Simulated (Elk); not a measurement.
Magneto-optics of FeSb (P63/mmc)

```xyz
4
Lattice="4.0600 0.0000 0.0000 -2.0300 3.5161 0.0000 0.0000 0.0000 5.1300" Properties=species:S:1:pos:R:3 pbc="T T T"
Fe    0.0000    0.0000    0.0000
Fe    0.0000    0.0000    2.5650
Sb    0.0000    2.3440    1.2825
Sb    2.0300    1.1720    3.8475
```

The geometry is a structure as deposited in COD (the entry's cell lengths or inner coordinates differ somewhat from later room-temperature determinations), held fixed and not relaxed.

Functional, mesh and filling: LDA, 7×7×5 k mesh, Fermi–Dirac smearing of 0.1 eV. Elk is version 11.2.3 with local patches, all-electron APW+lo. Site moments are integrated in spheres about the atoms. Seed fields start moments on Fe1↑, Fe2↑.

Spin–orbit coupling is on, with moments along z. The ground state is converged again, to looser thresholds, on a 11×11×8 mesh, where the moments are read and the optical conductivity of independent particles is summed with a Lorentzian width of 0.3 eV and a Drude term of the same width. θ + iε = −σxy/(σxx √(1 + 4πiσxx/ω)) for light along z, polarised along x, and the spin magnetisation along +z, which has the majority spins' angular momentum along −z.

Site moments (μB): Fe1 1.48, Fe2 1.48, Sb3 -0.06, Sb4 -0.06. Cell moment 2.79 μB. Orbital moments in the spheres (μB, signed like the spin moments): Fe1 +0.065, Fe2 +0.065, Sb3 0.000, Sb4 0.000.

Problem. Where is the Kerr rotation largest under 7 eV, and what does the spectrum look like?

Solution. -0.28° at 1.8 eV.
```
ħω (eV)  rotation θ (°)  ellipticity ε (°)  Re σxx (10¹⁵ s⁻¹)  ω Im σxy (10³⁰ s⁻²)
   0.40          -0.001             +0.080               6.24               -0.004
   0.60          -0.076             +0.103               5.15               +0.057
   0.80          -0.123             +0.046               4.58               +0.088
   1.00          -0.083             +0.001               4.32               +0.060
   1.20          -0.030             +0.034               4.20               +0.012
   1.40          -0.039             +0.125               4.12               -0.018
   1.60          -0.165             +0.179               4.16               +0.026
   1.80          -0.280             +0.075               4.34               +0.149
   2.00          -0.252             -0.035               4.51               +0.210
   2.20          -0.218             -0.083               4.74               +0.240
   2.39          -0.145             -0.110               5.07               +0.240
   2.59          -0.093             -0.055               5.41               +0.157
   2.79          -0.142             +0.010               5.83               +0.149
   2.99          -0.224             -0.025               6.34               +0.362
   3.19          -0.233             -0.105               6.72               +0.580
   3.39          -0.214             -0.144               7.04               +0.683
   3.59          -0.209             -0.202               7.15               +0.796
   3.79          -0.137             -0.280               7.02               +0.660
   3.99          -0.024             -0.261               6.73               +0.222
   4.19          +0.009             -0.182               6.12               +0.003
   4.39          -0.026             -0.153               5.52               +0.052
   4.59          -0.043             -0.184               5.04               +0.065
   4.79          -0.011             -0.216               4.69               -0.031
   4.99          +0.025             -0.234               4.48               -0.110
   5.19          +0.103             -0.243               4.30               -0.275
   5.39          +0.170             -0.179               4.11               -0.387
   5.59          +0.167             -0.117               3.96               -0.349
   5.79          +0.192             -0.108               3.84               -0.383
   5.99          +0.225             -0.010               3.69               -0.404
   6.19          +0.150             +0.062               3.56               -0.243
   6.39          +0.088             +0.038               3.54               -0.142
   6.59          +0.092             +0.016               3.63               -0.153
   6.78          +0.119             -0.001               3.80               -0.208
   6.98          +0.185             +0.081               3.96               -0.360
```

Elk makes no search for lower states. An unnamed-code run of the same cell ends with similar spin moments, but no second code checked the orbital moments or the optical spectrum, which moves with the basis, the empty states and the mesh. Elk adds the coupling by second variation, which makes splittings of heavy p states low. None of this fixes the real material's magnetic order: only patterns that fit the cell were computed, at zero temperature, with a functional that can overstate moments.

The Elk run behind this (4 atoms in its input) took 11 min of wall time on 2 threads of Arm Neoverse N1. The command was `OMP_NUM_THREADS=2 elk`. The host was shared with other jobs.
